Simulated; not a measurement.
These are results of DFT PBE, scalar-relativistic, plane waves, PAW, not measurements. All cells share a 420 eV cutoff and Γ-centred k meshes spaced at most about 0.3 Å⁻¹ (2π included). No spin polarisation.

All energies are static (0 K, no zero-point motion).

Compare these two cells of ZnSnO3, each relaxed at this level.

A. Space group R-3c (No. 167), trigonal, a = 5.373 Å, c = 14.258 Å. Zn has 3 O at 1.94 Å; Sn is surrounded by 6 O at 2.09 Å; around O lie 1 Zn at 1.94 Å and 2 Sn at 2.09 Å.

B. Space group R3c (No. 161), trigonal, a = 5.342 Å, c = 14.210 Å. Around Zn lie 3 O at 2.02 Å and 3 O at 2.36 Å; Sn has 6 O at 2.07–2.13 Å; around O lie 1 Zn at 2.02 Å, 2 Sn at 2.07–2.13 Å and 1 Zn at 2.36 Å.

Task: Which would you expect to be lower, and how large is the difference?

Result: B is lower, by 15 meV/atom. A has space group R-3c (No. 167), 11.9 Å³/atom and a gap of 1.06 eV on its mesh; B has Zn and Sn ordered on corundum sites, space group R3c (No. 161), 11.7 Å³/atom and a gap of 1.10 eV. Counting O atoms around Sn and Zn (those within 1.25 times the shortest such distance or 1.15 times the sum of covalent radii; a plus sign parts nearer from farther groups), A has Zn 3, Sn 6 and B has Zn 3+3, Sn 6. Origin: A, invented; B, reached from a Materials Project cell. Shaken at random and relaxed again, B came back.

Kohn–Sham gaps at this level usually fall short of measured ones. Cells without such a test can be saddle points.
